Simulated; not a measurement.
# Comparing deformations in ZrPbO₃

Computed with DFT PBEsol, scalar-relativistic, plane waves, PAW. Cutoff 420 eV, Γ-centred 6×6×6 k-points, Gaussian smearing of 0.05 eV. Spin–orbit coupling is left out, which can shift energies with elements as heavy as these. No spin polarisation. Energies are free energies at this smearing, counted from the undisturbed cell; pressure is positive in compression.

Reference structure (relaxed at this level; it needn't be the usual structure):

```
CELL_PARAMETERS angstrom
4.11598 0.00000 0.00000
0.00000 2.93047 2.99744
0.00000 -2.93047 2.99744
ATOMIC_POSITIONS crystal
Zr 0.50000 0.49226 0.49226
Pb 0.00000 0.04978 0.04978
O 0.50000 0.43817 0.97068
O 0.50000 0.97068 0.43817
O 0.00000 0.44211 0.44211
```

The cell is strained by ε times a Voigt pattern (xx, yy, zz, yz, xz, xy; engineering shear) with fractional coordinates fixed. τ = (1/V0) dE/dε comes from the stress tensor. Of each scan, only the three points used here are listed.

```
           pattern        ε  τ (GPa)
(0, 0, 0, 0, 0, 1)  -0.0075    -0.52
(0, 0, 0, 0, 0, 1)   0.0000     0.00
(0, 0, 0, 0, 0, 1)   0.0075     0.52
(0, 0, 0, 1, 0, 0)  -0.0187    -1.72
(0, 0, 0, 1, 0, 0)   0.0000     0.00
(0, 0, 0, 1, 0, 0)   0.0187     1.72
```

Question: Which constants do the scans give, and which deformation costs least for the same size of strain tensor?

Answer: The slope dτ/dε at zero (parabola through three points) is pᵀCp: (0, 0, 0, 0, 0, 1) gives C66 = 70 GPa; (0, 0, 0, 1, 0, 0) gives C44 = 92 GPa. The size of the strain tensor, ε:ε, is ε² times 0.5, 0.5. Per unit of it the stiffnesses are 139, 184 GPa, so (0, 0, 0, 0, 0, 1) is the softest of these: at ε:ε = (1 %)² the quadratic term costs 0.63 meV/atom against 0.83 for the stiffest. These are clamped-ion values.

Forces appear on the atoms along this scan, and letting them relax would lower the energy and soften the response.

Cost: 17 runs of about 3.3 core-minutes in all, on Arm Neoverse V2 (shared hosts).